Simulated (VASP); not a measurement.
Crystal: CsGeBr3.

```
Cs Ge Br
1.0
     3.96928    2.29167    3.33497
    -3.96928    2.29167    3.33497
     0.00000   -4.58333    3.33497
Cs Ge Br
1 1 3
Direct
  0.00130 0.00130 0.00130
  0.47708 0.47708 0.47708
  0.02867 0.50547 0.50547
  0.50547 0.50547 0.02867
  0.50547 0.02867 0.50547
```

The cell comes from a database or a generator and needn't be the stable form of this composition.

- Program: VASP 6.6.1
- Task: relaxation of cell and atoms
- Functional: PBEsol
- Potentials or basis: VASP PAW PBE potentials, release 64 (Cs_sv, Ge_d, Br)
- Cutoff: 600 eV
- k mesh: 6 × 6 × 5
- Occupations: gaussian, width 0.03 eV
- Spin: no spin polarisation

At the start: pressure -0.7 GPa; volume 36.40 Å³/atom.

Task: How do energy, volume and symmetry change on relaxing?

Result: Over 14 steps the energy falls by 9.5 meV/atom and the volume is 33.58 Å³/atom (-7.7 %); space group R3m (No. 160, to 0.05 Å).

The path:
```
step  energy change (eV)  largest force (eV/Å)  pressure (GPa)  volume (Å³)
   1              0.0000                0.1416           -0.66       182.01
   2             -0.0140                0.2323           -0.30       178.08
   3             -0.0193                0.3559            0.26       172.95
   4             -0.0287                0.2727            0.27       171.28
   5             -0.0411                0.1085            0.39       166.58
   6             -0.0413                0.0920            0.46       165.59
   7             -0.0466                0.0215            0.00       168.40
   8             -0.0466                0.0170           -0.09       168.63
   9             -0.0466                0.0195           -0.03       168.49
  10             -0.0466                0.0185           -0.08       168.55
  11             -0.0470                0.0228            0.01       168.02
  12             -0.0471                0.0258            0.05       167.71
  13             -0.0474                0.0165            0.01       167.81
  14             -0.0476                0.0090           -0.03       167.92
```

Final structure:
```
Cs Ge Br
1.0
     3.88390    2.24237    3.21343
    -3.88390    2.24237    3.21343
     0.00000   -4.48474    3.21343
Cs Ge Br
1 1 3
Direct
  0.00165 0.00165 0.00165
  0.48700 0.48700 0.48700
  0.01667 0.50634 0.50634
  0.50634 0.50634 0.01667
  0.50634 0.01667 0.50634
```

Caveat: the PAW data sets were made with another functional, which shifts forces and pressure a little.

Timing: the PBEsol cell relaxation behind this (5 atoms in its input) took 15 min of wall time on 2 MPI ranks of Intel Xeon Platinum 8488C (Sapphire Rapids). Launch command: `mpirun -np 2 vasp_std > vasp.out`. The host was shared, so the time is rough.
